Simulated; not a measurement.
# NaNiO2 (C2/m) under compression and expansion

```
Na Ni O
1.0
     2.66500   -1.43000    0.00000
     2.66500    1.43000    0.00000
    -1.95766    0.00000    5.23600
Na Ni O
1 1 2
Direct
  0.50000 0.50000 0.50000
  0.00000 0.00000 0.00000
  0.27800 0.27800 0.79500
  0.72200 0.72200 0.20500
```

The reference geometry is a structure as deposited in COD; nothing is relaxed.

The runs share PBE, 12×12×6 k mesh, Fermi–Dirac smearing of 0.03 eV. PAW means the program on its default frozen-core files; LAPW is all-electron LAPW. Site moments are integrated in spheres about the atoms, whose radii differ between the methods. Start moments of the first PAW run (μB): Ni2 1.5.

The cell shown is scaled evenly to other volumes, and every spin-polarised run starts from the same moments.

```tsv
V/V₀	Å³/atom	M PAW (μB/cell)	M LAPW (μB/cell)	largest site moment, PAW (μB)	P PAW (GPa)	P LAPW (GPa)	F − F(unpolarised), PAW (meV/atom)
0.66	6.58	1.00	–	0.65	154.7	–	?
0.74	7.38	1.00	–	0.67	86.3	–	-44
0.8	7.98	1.00	–	0.69	53.4	–	?
0.86	8.58	1.00	–	0.70	30.5	–	-48
0.92	9.18	1.00	1.00	0.72	14.3	14.3	-49
0.96	9.58	1.00	1.00	0.72	6.2	6.2	-50
1	9.98	1.00	1.00	0.73	-0.3	-0.3	-50
1.04	10.38	1.00	–	0.74	?	–	-51
1.1	10.97	1.00	1.00	0.76	-11.3	-11.3	-51
1.25	12.47	1.00	–	0.80	-19.3	–	-53
```

Question: Fill in "P PAW (GPa)" for the row "1.04".

Answer: -5.4.

Question: What belongs in the row "0.66", column "F − F(unpolarised), PAW (meV/atom)"?

Answer: -40.

Question: What belongs in the row "0.8", column "F − F(unpolarised), PAW (meV/atom)"?

Answer: -46.

The moments survive down to the smallest volume, V/V₀ = 0.66 at 155 GPa, where the largest is 0.65 μB.

Question: How fast does the largest site moment change with volume about V₀?

Answer: d ln m/d ln V ≈ ln(0.744/0.725)/ln(1.04/0.96) = 0.33. The cell's moment hardly changes over this step, so the change is one of how the spin density is shared between this sphere and its surroundings.

Question: Fit a third-order Birch–Murnaghan equation to the PAW pressures of the magnetic runs between 0.85 and 1.11 V₀. What are the zero-pressure volume and bulk modulus, and what do the unpolarised runs give?

Answer: V = 9.96 Å³/atom (0.998 V₀), B = 145 GPa, B′ = 4.6, with a worst miss of 0.02 GPa. The unpolarised pressures, 30.1, 14.0, 6.0, -0.5, -5.6, -11.4 GPa at V/V₀ = 0.86, 0.92, 0.96, 1, 1.04, 1.1, give 9.94 Å³/atom and 145 GPa, so the moments change the volume by +0.1 %. Cell shape and inner coordinates are held, so these aren't the relaxed crystal's values unless symmetry fixes them.

Under strong compression frozen cores are worth checking against an all-electron run. The runs typed with the search for lower states off end where their start leads. These are results for the start and cell typed. The real compound can order otherwise, in a larger cell, or not at all, since semilocal functionals without spin fluctuations often overstate magnetism; near a collapse of the moment, mesh and smearing move it by tens of per cent.

Time and hardware: 24 timed runs behind this (inputs of 4 atoms) took 3.2 s to 1.9 min of wall time each (median 14 s), on 2 threads of Intel Xeon Platinum 8488C (Sapphire Rapids). Launch command: `dft run input.yaml --threads 2 --pin off --max-ram 6144MiB --backend cpu --events-out ev --progress --plain --runs-dir out`. The hosts were shared, so the times are rough. The program was a development build.
